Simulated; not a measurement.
**What DFT gives for InGaO$_{3}$**

```
O Ga In
1.0
     1.66817    2.88936    0.00000
    -1.66817    2.88936    0.00000
     0.00000    0.00000   12.13484
O Ga In
6 2 2
Direct
  0.33330 0.33340 0.08610
  0.66660 0.66670 0.58610
  0.33330 0.33340 0.41390
  0.66670 0.66670 0.91390
  0.00000 0.00000 0.25000
  0.00000 0.00000 0.75000
  0.33330 0.33340 0.25000
  0.66660 0.66670 0.75000
  0.00000 0.00000 0.00000
  0.00000 0.00000 0.50000
```

Level: r2SCAN, spin-orbit coupling; 500 eV; 9×9×2 Γ-centred mesh; methfessel-paxton occupations (width 0.035 eV); the program, fixed geometry.

The state carries no moments; the state need not be the lowest.

Task: Where is the largest force?

Result: The largest is on O2 (and as large on other atoms): 0.38 eV/Å, components (0.00, 0.00, 0.38). It makes 0° with the line to a nearest neighbour, Ga8 at 1.99 Å, pointing towards it.

Task: Is there a gap, and of what kind?

Result: The gap is 2.11 eV, indirect (the least direct gap found is 2.31 eV). A semilocal functional usually gives too small a gap.

Task: Which orbitals make up the band edges?

Result: Within 0.7 eV of the edges, the states project mainly on O p (96 %) below the gap and on Ga s (35 %), In s (29 %) and O s (29 %) above it.

Task: Give the Bader charges.

Result: Bader charges in e: In +1.97, Ga +1.97, O -1.32. 

Origin: a database entry at a rescaled volume.

Time and hardware: the run behind this (10 atoms in its input) took 2 min of wall time on 4 threads (processor not recorded). The program was a development build.
